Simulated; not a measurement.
**Compressing CdAu: a fit and a missing row**

CdAu, Pm-3m, a = 3.389 Å. The structure is a COD entry; whether it is the stable form wasn't checked. The program: PBE, PAW, 420 eV, Γ-centred 12×12×12 mesh on 2 atoms, Gaussian smearing 0.10 eV; no spin polarisation. Symmetry fixes shape and atoms, so the cell is only scaled; pressure is positive in compression.

```tsv
V (Å³/atom)	P (GPa)
17.120	?
17.704	11.27
18.287	6.70
18.871	2.98
19.455	-0.05
20.038	-2.52
20.622	-4.54
21.400	-6.65
```

Task: Take V0 = 19.455 Å³/atom, count pressures from its P0 = -0.05 GPa, fit the third-order Birch–Murnaghan form to the other rows, and predict the missing pressure.

Result: With the Eulerian strain f = ½[(V0/V)^(2/3) − 1] and y = (P − P0)/[3f(1 + 2f)^(5/2)], the form is the line y = B0 + 1.5 B0 (B0′ − 4) f. Rows (f, y): 0.03245, 99.4; 0.02107, 96.3; 0.01026, 93.6; -0.00975, 88.7; -0.01905, 86.6; -0.03077, 83.8. Means f = 0.0007017, y = 91.400; Σ(Δf)² = 0.003004, ΣΔfΔy = 0.7370; the slope is their ratio. y = 91.23 + 245.3 f GPa, so B0 = 91.2 GPa and B0′ = 4 + 2 × (245.3)/(3 × 91.23) = 5.79. At V = 17.120, f = 0.04449, y = 102.14 and P = 16.82 GPa. The run gave 16.85 GPa, so the fit is 0.03 GPa too low, a small miss on the scale of the series.

Spin–orbit coupling is left out, which can shift energies with elements as heavy as these.

Wall time of the runs with 2 atoms in the input, where recorded: PBE single point (7 runs), 3.6 to 5.3 s each; PBE cell relaxation, 25 s. They ran on one thread of Arm Neoverse V1. The times give a sense of scale, and aren't a controlled comparison. The hosts were shared, and the program was a development build.
